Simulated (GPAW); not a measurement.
# ZrC (Fm-3m) in GPAW: settings compared

One crystal, ZrC, is run at these levels: PBE, TB-mBJ; tasks: one-shot levels on a semilocal density, single point, band structure.

Program: GPAW 26.7.0. These are calculated values, not measurements. Logs are shortened: lines on timing, memory, paths and dates and some standing lists are left out, and cuts for length are marked. The log counts tension as positive stress, the text compression.

## 1. The crystal as given

Symmetry: Fm-3m, No. 225, cubic system. The conventional cell has a = 4.730 Å, b = 4.730 Å, c = 4.730 Å, α = 90.00°, β = 90.00°, γ = 90.00°. Around Zr (site symmetry m-3m) lie 6 C at 2.37 Å. Around C (site symmetry m-3m) lie 6 Zr at 2.37 Å.

## 2. One-shot levels on a semilocal density, PBE

run.py

```python
import numpy as np
from ase.dft.bandgap import bandgap
from ase.io import read, write
from ase.units import GPa
from gpaw import GPAW, PW
from gpaw.hybrids import NonSelfConsistentHybridXCCalculator
from gpaw.hybrids.energy import non_self_consistent_energy

atoms = read('POSCAR')

calc = GPAW(mode=PW(600),
            xc='PBE',
            kpts={'size': (6, 6, 6), 'gamma': True},
            occupations={'name': 'fermi-dirac', 'width': 0.05},
            nbands=20,
            convergence={'density': 1e-05, 'energy': 1e-05, 'bands': 16, 'eigenstates': 1e-07},
            maxiter=150,
            txt='gpaw.txt')
atoms.calc = calc
energy = atoms.get_potential_energy()
forces = atoms.get_forces()
stress = atoms.get_stress()
calc.write('gs.gpw')
write('result.traj', atoms)
print(f'Energy: {energy:.6f} eV')
print('Forces (eV/A):')
print(forces.round(4))
print('Stress (GPa):', (stress / GPa).round(3))
print('Fermi level:', round(calc.get_fermi_level(), 4), 'eV')
print(f'Gap: {bandgap(calc)[0]:.4f} eV, direct: {bandgap(calc, direct=True)[0]:.4f} eV')

for xc in ['HSE06', 'HSE03', 'EXX']:
    e = non_self_consistent_energy(calc, xc).sum()
    print(f'{xc} energy on these orbitals: {e:.6f} eV')
    nsc = NonSelfConsistentHybridXCCalculator.from_dft_calculation(
        calc.dft, xc, log=f'levels-{xc}.txt')
    dft_skn, hyb_skn = nsc.calculate(calc.dft.ibzwfs, 0, 16)
    np.savetxt(f'levels-{xc}.dat', hyb_skn.reshape((-1, hyb_skn.shape[-1])), fmt='%.4f')
```

POSCAR

```
ZrC
1.0
    0.0000000000      2.3650000000      2.3650000000
    2.3650000000      0.0000000000      2.3650000000
    2.3650000000      2.3650000000      0.0000000000
Zr C
1 1
Direct
    0.5000000000      0.5000000000      0.5000000000
    0.0000000000      0.0000000000      0.0000000000
```

Potentials or basis: GPAW PAW data sets (gpaw-data 1.2.1), pw.

On the command line:

```bash
$ OMP_NUM_THREADS=1 python run.py
```

gpaw.txt:

```text
__  _  _
 | _ |_)|_||  |
 |__||  | ||/\| - 26.7.0

Input parameters:
  mode=PW(ecut=600.0),
  convergence={'density': 1e-05, 'energy': 1e-05, 'bands': 16, 'eigenstates': 1e-07},
  kpts=MonkhorstPack(size=(6, 6, 6), gamma=True),
  maxiter=150,
  nbands=20,
  occupations=Occupations(name='fermi-dirac', width=0.05),
  xc=XC(name='PBE')

Diagonalizing LCAO Hamiltonian
Converting LCAO to pw mode

               Zr

       C

Atoms  # Å, Bohr magnetons
|   | symbol |        x |        y |        z |    initial magnetic moments |
|---|--------|----------|----------|----------|-----------------------------|
| 0 |     Zr | 2.365000 | 2.365000 | 2.365000 | ( 0.0000,  0.0000,  0.0000) |
| 1 |      C | 0.000000 | 0.000000 | 0.000000 | ( 0.0000,  0.0000,  0.0000) |

Unit cell  # Å
| periodic |        x |        y |        z |  lengths |    angles |
|----------|----------|----------|----------|----------|-----------|
|      yes | 0.000000 | 2.365000 | 2.365000 | 3.344615 | 60.000000 |
|      yes | 2.365000 | 0.000000 | 2.365000 | 3.344615 | 60.000000 |
|      yes | 2.365000 | 2.365000 | 0.000000 | 3.344615 | 60.000000 |

Number of symmetries: 48
Symmetry operations  # r_c * U_cc + t_c -> r_c
|    | kind |            matrix            |
|----|------|------------------------------|
|  0 |  σ   |  1, 0, 0,  1, 0,-1,  1,-1, 0 |
|  1 |  C2  |  1, 0, 0,  1,-1, 0,  1, 0,-1 |
|  2 |  E   |  1, 0, 0,  0, 1, 0,  0, 0, 1 |
|  3 |  σ   |  1, 0, 0,  0, 0, 1,  0, 1, 0 |
|  4 |  C4  |  1, 0,-1,  1, 0, 0,  1,-1, 0 |
|  5 |  S6  |  1, 0,-1,  1,-1, 0,  1, 0, 0 |
|  6 |  σ   |  1, 0,-1,  0, 1,-1,  0, 0,-1 |
|  7 |  C3  |  1, 0,-1,  0, 0,-1,  0, 1,-1 |
|  8 |  S6  |  1,-1, 0,  1, 0, 0,  1, 0,-1 |
|  9 |  C4  |  1,-1, 0,  1, 0,-1,  1, 0, 0 |
| 10 |  C3  |  1,-1, 0,  0,-1, 1,  0,-1, 0 |
| 11 |  σ   |  1,-1, 0,  0,-1, 0,  0,-1, 1 |
| 12 |  σ   |  0, 1, 0,  1, 0, 0,  0, 0, 1 |
| 13 |  C4  |  0, 1, 0,  0, 1,-1, -1, 1, 0 |
| 14 |  C3  |  0, 1, 0,  0, 0, 1,  1, 0, 0 |
| 15 |  S6  |  0, 1, 0, -1, 1, 0,  0, 1,-1 |
| 16 |  C2  |  0, 1,-1,  1, 0,-1,  0, 0,-1 |
| 17 |  σ   |  0, 1,-1,  0, 1, 0, -1, 1, 0 |
| 18 |  S4  |  0, 1,-1,  0, 0,-1,  1, 0,-1 |
| 19 |  C4  |  0, 1,-1, -1, 1, 0,  0, 1, 0 |
| 20 |  C3  |  0, 0, 1,  1, 0, 0,  0, 1, 0 |
| 21 |  σ   |  0, 0, 1,  0, 1, 0,  1, 0, 0 |
| 22 |  S6  |  0, 0, 1,  0,-1, 1, -1, 0, 1 |
| 23 |  C4  |  0, 0, 1, -1, 0, 1,  0,-1, 1 |
| 24 |  S4  |  0, 0,-1,  1, 0,-1,  0, 1,-1 |
| 25 |  C3  |  0, 0,-1,  0, 1,-1,  1, 0,-1 |
| 26 |  C2  |  0, 0,-1,  0,-1, 0, -1, 0, 0 |
| 27 |  S6  |  0, 0,-1, -1, 0, 0,  0,-1, 0 |
| 28 |  S4  |  0,-1, 1,  1,-1, 0,  0,-1, 0 |
| 29 |  C4  |  0,-1, 1,  0, 0, 1, -1, 0, 1 |
| 30 |  C2  |  0,-1, 1,  0,-1, 0,  1,-1, 0 |
| 31 |  σ   |  0,-1, 1, -1, 0, 1,  0, 0, 1 |
| 32 |  C3  |  0,-1, 0,  1,-1, 0,  0,-1, 1 |
| 33 |  S6  |  0,-1, 0,  0, 0,-1, -1, 0, 0 |
| 34 |  S4  |  0,-1, 0,  0,-1, 1,  1,-1, 0 |
| 35 |  C2  |  0,-1, 0, -1, 0, 0,  0, 0,-1 |
| 36 |  C2  | -1, 1, 0,  0, 1, 0,  0, 1,-1 |
| 37 |  S6  | -1, 1, 0,  0, 1,-1,  0, 1, 0 |
| 38 |  S4  | -1, 1, 0, -1, 0, 1, -1, 0, 0 |
| 39 |  C3  | -1, 1, 0, -1, 0, 0, -1, 0, 1 |
| 40 |  S6  | -1, 0, 1,  0, 0, 1,  0,-1, 1 |
| 41 |  C2  | -1, 0, 1,  0,-1, 1,  0, 0, 1 |
| 42 |  C3  | -1, 0, 1, -1, 1, 0, -1, 0, 0 |
| 43 |  S4  | -1, 0, 1, -1, 0, 0, -1, 1, 0 |
| 44 |  C2  | -1, 0, 0,  0, 0,-1,  0,-1, 0 |
| 45 |  i   | -1, 0, 0,  0,-1, 0,  0, 0,-1 |
| 46 |  σ   | -1, 0, 0, -1, 1, 0, -1, 0, 1 |
| 47 |  C2  | -1, 0, 0, -1, 0, 1, -1, 1, 0 |

BZ-sampling:
  Number of BZ points: 216
  Number of IBZ points: 16

  Monkhorst-Pack size: [6, 6, 6]
  Monkhorst-Pack shift: [0.08333333333333333, 0.08333333333333333, 0.08333333333333333]

K-points  # in reciprocal-cell coordinates
|     |                                coordinates |     weight |
|-----|--------------------------------------------|------------|
|   0 | (  0.00000000,   0.00000000,   0.00000000) | 0.00462963 |
|   1 | (  0.16666667,   0.16666667,   0.00000000) | 0.02777778 |
|   2 | (  0.16666667,   0.16666667,   0.16666667) | 0.03703704 |
|   3 | (  0.33333333,   0.16666667,   0.16666667) | 0.05555556 |
|   4 | (  0.33333333,   0.33333333,  -0.33333333) | 0.05555556 |
|   5 | (  0.33333333,   0.33333333,   0.00000000) | 0.02777778 |
|   6 | (  0.33333333,   0.33333333,   0.16666667) | 0.11111111 |
|   7 | (  0.33333333,   0.33333333,   0.33333333) | 0.03703704 |
|   8 | (  0.50000000,   0.33333333,  -0.33333333) | 0.11111111 |
|   9 | (  0.50000000,   0.33333333,  -0.16666667) | 0.05555556 |
| ... |                                            |            |
|  15 | (  0.50000000,   0.50000000,   0.50000000) | 0.01851852 |

Plane wave coefficients: 899
Cutoff: 600.0 eV

Spin-components: 1 (collinear spins)
Bands:           20
Projectors:      11
Spin-degeneracy: 2
Datatype:        complex128

Parallelization:
  kpt:    1
  domain: 1
  band:   1

Density:
  Valence electrons: 16.0
  Components: 1
  Grid points: [20 20 20]
  Charge: 0.0  # |e|

Potential:
  Grid points: [20 20 20]

species:
  Zr:
    name:    Zirconium
    Z:       40.0
    valence: 12
    core:    28
    charge:  0.0  # [|e|]
    compensation charges:
      type: gauss
      rc: 0.40  # [Å]
      lmax: 2
    cutoffs:
      filter: 2.39  # [Å]
      core: 1.59  # [Å]
    projectors
    | kind |    occ | energy [eV] | rcut [Å] |
    |------|--------|-------------|----------|
    |   4s |  2.000 |     -54.478 |    1.323 |
    |   5s |  2.000 |      -4.438 |    1.323 |
    |   4p |  6.000 |     -32.467 |    1.334 |
    |   5p |  0.000 |      -1.470 |    1.334 |
    |   4d |  2.000 |      -3.600 |    1.244 |
    |    d |        |      23.611 |    1.244 |

    Using partial waves for Zr as LCAO basis

  C:
    name:    Carbon
    Z:       6.0
    valence: 4
    core:    2
    charge:  0.0  # [|e|]
    compensation charges:
      type: gauss
      rc: 0.20  # [Å]
      lmax: 2
    cutoffs:
      filter: 1.14  # [Å]
      core: 1.14  # [Å]
    projectors
    | kind |    occ | energy [eV] | rcut [Å] |
    |------|--------|-------------|----------|
    |   2s |  2.000 |     -13.751 |    0.635 |
    |   2p |  2.000 |      -5.284 |    0.635 |
    |    s |        |      13.461 |    0.635 |
    |    p |        |      21.927 |    0.635 |
    |    d |        |       0.000 |    0.635 |

    Using partial waves for C as LCAO basis

Reference energy: -98921.199351  # eV

eigensolver:
  PPCG
  Converge bands: 16
  niter=2

density mixing:
  MSR1-Mixer
  Pratt-step length: 0.05
  Maximum mixing coefficient: 0.75
  Old densities: 10
  SVD Regularization: 0.005
  Good broyden scale: 1.0
  Trust region scale: 1.0
  Backstep threshold: 4.0
  History deletion threshold: 6.0
  Fourier metric: weight=20.0, sigma=0.015

occupation numbers:
  Fermi-Dirac:
    width: 0.0500  # eV

poisson solver:
  ecut: 4800.0  # eV

xc functional:
  name: PBE with 2 nearest neighbor stencil

convergence criteria:
- Maximum integral of absolute [dens]ity change: 1e-05 electrons / valence electron
- Maximum [total energy] change in last 3 cyles: 1e-05 eV / valence electron
- Maximum integral of absolute [eigenst]ate change: 1e-07 eV^2 / valence electron
maximum number of iterations: 150

SCF iterations
|iter     | |      energy | eigst |  dens |
|---------|-|-------------|-------|-------|
|iter:   1| |  -20.198031 | +1.56 |       |
|iter:   2| |  -19.582584 | +0.03 | -0.80 |
|iter:   3| |  -18.366598 | -0.66 | -0.87 |
|iter:   4| |  -18.369014 | -2.62 | -1.61 |
|iter:   5| |  -18.375592 | -2.74 | -1.80 |
|iter:   6| |  -18.375434 | -4.42 | -2.91 |
|iter:   7| |  -18.375434c| -6.02 | -3.65 |
|iter:   8| |  -18.375434c| -7.07c| -4.05 |
|iter:   9| |  -18.375434c| -8.49c| -5.33c|

Converged in 9 steps
Energy contributions relative to reference atoms: (reference = -98921.199351)

Energy contributions:
  Kinetic:          11.247905
  Coulomb:         -13.732452
  Zero:              0.343177
  External:          0.000000
  Xc:              -16.232825
  Entropy:          -0.002479
  Spinorbit:         0.000000
  ----------------------------
  Free energy:     -18.376674
  Extrapolated:    -18.375434

dipole moment: (-9.408572, -9.408572, -9.408572)  # |e|*Ang

Fermi level: 10.171
Eigenvalues  # (at kpt = [0.000, 0.000, 0.000])
| band index |      eig [eV] | occ [0-2] |
|------------|---------------|-----------|
|          0 |       -37.954 |     2.000 |
|          1 |       -15.687 |     2.000 |
|          2 |       -15.687 |     2.000 |
|          3 |       -15.687 |     2.000 |
|          4 |        -1.001 |     2.000 |
|          5 |        11.174 |     0.000 |
|          6 |        11.174 |     0.000 |
|          7 |        11.174 |     0.000 |
|          8 |        11.318 |     0.000 |
|          9 |        11.318 |     0.000 |
|         10 |        11.318 |     0.000 |
|         11 |        12.989 |     0.000 |
|         12 |        12.989 |     0.000 |
|        ... |               |           |
|         19 |        34.960 |     0.000 |

No gap
No difference between direct/indirect transitions

Forces  # eV/Ang
|        x |       y |       z |
|----------|---------|---------|
|  0.00000 | 0.00000 | 0.00000 |  # Zr   0
| -0.00000 | 0.00000 | 0.00000 |  # C    1

Stress tensor  # eV/Ang^3
|         x |        y |         z |
|-----------|----------|-----------|
|  0.023201 | 0.000000 | -0.000000 |
|  0.000000 | 0.023201 |  0.000000 |
| -0.000000 | 0.000000 |  0.023201 |

# Writing to gs.gpw (mode='')
```

Wall time 11 min (1 thread of Arm Neoverse V1, shared host); peak memory 0.66 GiB.

What came out:

```yaml
Free_energy: -18.3767 eV
Pressure: -3.7 GPa
Band_gap_on_the_k_mesh: none (metal or under the smearing width)
```

Levels at points of the mesh, in eV from the Fermi level:
```tsv
k point	band 6	band 7	band 8	band 9	band 10	band 11
(0.00, 0.00, 0.00)	1.00	1.00	1.00	1.15	1.15	1.15
(0.50, 0.50, 0.00)	-2.02	-1.63	0.11	0.11	4.41	5.58
(0.50, 0.50, 0.50)	-5.15	-2.79	-2.79	4.45	4.45	5.27
```

Caveat: the k mesh is coarse (spacing up to 0.38 Å⁻¹), so the values aren't converged; the cutoff is short for stress and forces, so pressures can be off by a GPa or more; one-shot exact exchange on a metal's smeared states is rough.

(Part 1 of 2 ends here.)
